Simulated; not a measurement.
**Calculated with an electronic-structure code: InF$_{3}$, single run**

Input:

```yaml
crystal:
  lattice:
    - [1.417564, -4.435129, 0.0]
    - [0.0, 2.444104, -3.963103]
    - [6.229313, 4.435129, 0.0]
  atoms:
    - { symbol: F, position: [0.8333, 0.75, 0.75] }
    - { symbol: F, position: [0.25, 0.3333, 0.75] }
    - { symbol: F, position: [0.6667, 0.1667, 0.75] }
    - { symbol: F, position: [0.1667, 0.25, 0.25] }
    - { symbol: F, position: [0.75, 0.6667, 0.25] }
    - { symbol: F, position: [0.3333, 0.8333, 0.25] }
    - { symbol: In, position: [0.0, 0.0, 0.0] }
    - { symbol: In, position: [0.5, 0.5, 0.5] }
  symmetry: { tolerance: 0.0003 }
kpoints:
  mp_grid: { grid: [5, 5, 5], shift: [0, 0, 0] }
magnetization:
  spin_polarized: false
scf:
  occupations: { method: fermi_dirac }
  mixing: { algorithm: anderson, beta: 0.001, ndim: 1 }
  max_iter: 75
hamiltonian:
  pseudopotentials: { kind: paw }
  xc: r2scan
basis:
  ecutwfc: 500
output:
  forces: true
  stress: true
  eigenvalues: true
```

Run with:

```bash
dft run input.yaml --threads 1 --pin off --max-ram 2560MiB --backend cpu --events-out ev --progress --plain --runs-dir out
```

Origin of the cell: a database entry, scaled a little.

The smearing width isn't typed, so it takes its default of 0.1 eV.

Output (shortened):

```
SCF iter   1: F=—  HF=-16080.649894 eV  Δρ=1.57e-2  dr2=3.33e-1  dr2_τ=1.85e-1  defer=11
SCF iter   2: F=—  HF=-16080.748251 eV  Δρ=1.55e-2  dr2=3.26e-1  dr2_τ=6.85e-3  defer=36
SCF iter   3: F=—  HF=-16080.748180 eV  Δρ=1.55e-2  dr2=3.25e-1  dr2_τ=6.86e-3  defer=17
SCF iter   4: F=—  HF=-16080.747913 eV  Δρ=1.54e-2  dr2=3.23e-1  dr2_τ=6.83e-3  defer=17
[… 29 lines left out …]
SCF iter  34: F=—  HF=-16080.673605 eV  Δρ=5.49e-5  dr2=2.59e-6  dr2_τ=1.60e-7
SCF iter  35: F=—  HF=-16080.673604 eV  Δρ=2.16e-5  dr2=3.13e-7  dr2_τ=2.58e-8
SCF iter  36: F=-16080.673604 eV  HF=-16080.673604 eV  Δρ=2.23e-6  dr2=4.93e-9  dr2_τ=8.96e-11
SCF iter  37: F=-16080.673604 eV  HF=-16080.673604 eV  Δρ=2.22e-6  dr2=4.93e-9  dr2_τ=8.95e-11
SCF 1 converged in 37 iterations: F = -16080.673604 eV  dr2 = 4.93e-9
SCF converged after 37 iterations
Free energy (F): -16080.673604 eV
Harris-Foulkes:  -16080.673604 eV  (|F-HF|=4.86e-9)
Internal energy: -16080.661365 eV  (E = F + TS)
E sigma→0 (E₀):  -16080.667485 eV
Entropy (-TS):   -0.012239 eV (-1.530 meV/atom)
[… 22 lines left out …]
  atom   4  F     -0.143563     0.449167    -0.000000
  atom   5  F     -0.000000    -0.247526     0.401363
  atom   6  F      0.143563    -0.201640    -0.401362
  atom   7  In     0.000000    -0.000000    -0.000000
  atom   8  In     0.000000     0.000000     0.000000
  max |Σ_I F_I| component: 8.33e-17 eV/Å
--- Stress (GPa, compression-positive) ---
      -39.426666     -14.627197      -9.020807
      -14.627197       1.662251      -2.883246
       -9.020807      -2.883246       4.559281
  P = ⅓ Tr σ = -11.0684 GPa (-110.684 kbar)
```

Question: What went wrong?

Answer: It holds mixing far too weak: `scf.mixing` typed as { algorithm: anderson, beta: 0.001, ndim: 1 }. The calculation finished and met its thresholds. It reached the result of a sound input all the same, in 37 SCF iterations against 7.

Time: 51 s on 1 thread of Intel(R) Xeon(R) 6975P-C (Granite Rapids), with other jobs on the host, peak memory 0.92 GiB, from the program's own first density.
